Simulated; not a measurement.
A run of the program:

Contents of input.yaml:

```yaml
crystal:
  lattice:
    - [3.9076674072, 0.0, 0.0]
    - [-1.9538337036, 3.3841392442, 0.0]
    - [0.0, 0.0, 5.34241448]
  atoms:
    - { symbol: Pt, position: [0.321492, 0.662882, 0.994804] }
    - { symbol: Te, position: [0.005954, 0.013396, 0.253773] }
    - { symbol: Se, position: [0.669216, 0.329182, 0.750928] }
kpoints:
  mp_grid: { grid: [8, 8, 5] }
scf:
  occupations: { method: fermi_dirac, width: 0.05 }
hamiltonian:
  xc: pbesol
  pseudopotentials: { kind: all_electron, lapw: { basis_error: 0.001 } }
output:
  forces: true
  stress: true
  eigenvalues: true
  populations: true
```

Potentials or basis: all-electron LAPW, scalar-relativistic.

Run with:

```sh
$ dft run input.yaml --threads 2 --pin off --max-ram 8192MiB --backend cpu --events-out ev --progress --plain --runs-dir out
```

Hardware: 2 threads of Arm Neoverse V1, on a shared host.

**Question.** How long does it take, and how much memory?

**Answer.** Wall time 2.8 min on 2 threads of Arm Neoverse V1, with other jobs on the host, peak memory 1.3 GiB. Counts: scf iterations 8, plane waves 903, k points 162, bands 54.
